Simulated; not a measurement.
NaScSe2: strain and displacement

```yaml
crystal:
  lattice:
    - [1.95955, 1.13135, 6.90267]
    - [-1.95955, 1.13135, 6.90267]
    - [0.00000, -2.26269, 6.90267]
  atoms:
    - { symbol: Na, position: [0.00000, 0.00000, 0.00000] }
    - { symbol: Sc, position: [0.50000, 0.50000, 0.50000] }
    - { symbol: Se, position: [0.23958, 0.23958, 0.23958] }
    - { symbol: Se, position: [0.76042, 0.76042, 0.76042] }
```

Atom numbers follow the list: Na1, Sc2, Se3, Se4.

The cell is COD entry 7062019, as deposited and not checked against the literature; nothing was relaxed.

Method: DFT, PBEsol, all-electron LAPW, scalar-relativistic.

Settings: a Γ-centred 7×7×7 k mesh, Fermi–Dirac smearing of 0.02 eV, basis error target 1 meV/atom, no spin polarisation.

The unchanged cell is at -1.30 GPa.

Semilocal functionals give too small gaps.

x, y and z are the Cartesian axes of the cell as listed; fractional coordinates follow a strain, and an engineering shear is twice the off-diagonal strain component.

(1) One change gave: energy change +4 meV/atom; stress change (xx, yy, zz, yz, xz, xy) -0.06, 0.29, 0.12, -0.77, -0.94, -0.85 GPa, compression positive; change of the force on Se3 (-0.100, -0.084, 0.013) eV/Å; gap on the k mesh 1.23 → 1.19 eV. Which change was it?
A. equal xy, yz and zx engineering shear strains of -1 %
B. equal xy, yz and zx engineering shear strains of +2 %
C. equal xy, yz and zx engineering shear strains of +1 %
D. equal xy, yz and zx engineering shear strains of -2 %

Results:

(1) B. For equal xy, yz and zx engineering shear strains of -2 %: energy change +4 meV/atom; stress change (xx, yy, zz, yz, xz, xy) 0.33, -0.09, 0.13, 0.83, 1.05, 0.94 GPa, compression positive; change of the force on Se3 (0.114, 0.094, 0.013) eV/Å; gap on the k mesh 1.23 → 1.18 eV. For equal xy, yz and zx engineering shear strains of -1 %: energy change under 1 meV/atom; stress change (xx, yy, zz, yz, xz, xy) 0.13, -0.07, 0.03, 0.41, 0.51, 0.46 GPa, compression positive; change of the force on Se3 (0.055, 0.046, 0.003) eV/Å; gap on the k mesh 1.23 → 1.21 eV. For equal xy, yz and zx engineering shear strains of +1 %: energy change under 1 meV/atom; stress change (xx, yy, zz, yz, xz, xy) -0.06, 0.12, 0.03, -0.39, -0.48, -0.44 GPa, compression positive; change of the force on Se3 (-0.051, -0.043, 0.003) eV/Å; gap on the k mesh 1.23 → 1.21 eV.

Cost: 5 timed runs behind this (inputs of 4 atoms) took 32 s to 2.8 min of wall time each (median 99 s), on one thread of Intel Xeon 6975P-C (Granite Rapids) or Intel Xeon Platinum 8488C (Sapphire Rapids). Launch command: `dft run input.yaml --threads 1 --pin off --max-ram 4096MiB --backend cpu --events-out ev --progress --plain --runs-dir out`. The hosts were shared with other jobs. The program was a development build.
